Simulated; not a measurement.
## TiHg (P4/mmm), a vibration from a frozen displacement

Theory: DFT PBEsol, scalar-relativistic, plane waves, PAW. Cutoff 420 eV, Γ-centred 16×16×12 k-points, Gaussian smearing of 0.15 eV. Spin–orbit coupling is left out, which matters for the heavy elements here. No spin polarisation. Energies are free energies at this smearing, counted from the undisturbed cell; pressure is positive in compression.

The starting cell (as given, not relaxed at this level; it stands at -2.9 GPa, and it needn't be the usual structure):

```xyz
2
Lattice="3.0090 0.0000 0.0000 0.0000 3.0090 0.0000 0.0000 0.0000 4.0410" Properties=species:S:1:pos:R:3 pbc="T T T"
Ti    1.5045    1.5045    2.0205
Hg    0.0000    0.0000    0.0000
```

Every Hg atom is moved by x along the Cartesian unit vector (-0.513, -0.513, -0.689); the cell and all other atoms stay fixed. The cell's volume is 36.59 Å³; the moved atoms weigh 200.592 u together and the others 47.867 u. Some rows repeat others by symmetry and weren't run.

```csv
x (Å),ΔE (meV/cell),total force on the moved atoms along the move (eV/Å),pressure (GPa)
-0.5000,645.34,3.2392,7.3435
-0.4375,464.66,2.5631,4.7249
-0.3750,322.61,1.9994,2.5632
-0.3125,212.84,1.5272,0.8128
-0.2500,130.17,1.1291,-0.5637
-0.1875,70.46,0.7905,-1.5968
-0.1250,30.39,0.4984,-2.3116
-0.0625,7.45,0.2401,-2.7294
0.0000,0.00,0.0000,-2.8666
0.0625,7.45,-0.2401,-2.7294
0.1250,30.39,-0.4984,-2.3116
0.1875,70.46,-0.7905,-1.5968
0.2500,130.17,-1.1291,-0.5637
0.3125,212.84,-1.5272,0.8128
0.3750,322.61,-1.9994,2.5632
0.4375,464.66,-2.5631,4.7249
0.5000,645.34,-3.2392,7.3435
```

Question: What frequency belongs to this motion?

Answer: The force constant is k = −dF/dx = 3.841 eV/Å², from the parabola through x = -0.0625, 0 and 0.0625. In every cell the moved atoms swing against the rest, so the mass is μ = m₁m₂/(m₁ + m₂) = 38.645 u, and ν̃ = 521.5 cm⁻¹ × √(|k|/μ) = 164 cm⁻¹, at this cell's pressure of -2.9 GPa. The pattern needn't be a normal mode: ν̃² is then a weighted mean of the squared nonzero frequencies at the zone centre of this cell, so it lies between the lowest and the highest of them.

Question: How far does the harmonic law reach?

Answer: At x = -0.500 Å, kx²/2 = 480.14 meV against the computed 645.34 meV (+34.4 %): the well stiffens in this direction at large amplitude.

Question: The pressure changes with x². What does that say about the frequency under compression?

Answer: With E = k(V)x²/2, k ∝ V^(−2γ) and x scaling with the cell as V^(1/3), P − P0 = −∂E/∂V = (2γ − 2/3) ΔE/V. At x = 0.1250 Å, V(P − P0) = 36.59 × 0.55496 / 160.2 eV = 126.73 meV and ΔE = 30.39 meV, so γ = 1/3 + V(P − P0)/(2ΔE) = 2.42. This is the Grüneisen parameter of the motion under uniform scaling of the cell: shrinking the cell evenly by 1 % in volume raises the frequency by about 2.42 %.

In a metal these slopes depend on the k mesh and the smearing.

Cost: 9 of the runs behind this (PBEsol single point; inputs of 2 atoms) needed 16 to 69 s of wall time each (median 49 s), on one thread of Arm Neoverse V1. Launch command: `dft run input.yaml --threads 1 --pin off --max-ram 2560MiB --backend cpu --events-out ev --progress --plain --runs-dir out`. The hosts were shared, so the times are rough. The program was a development build.
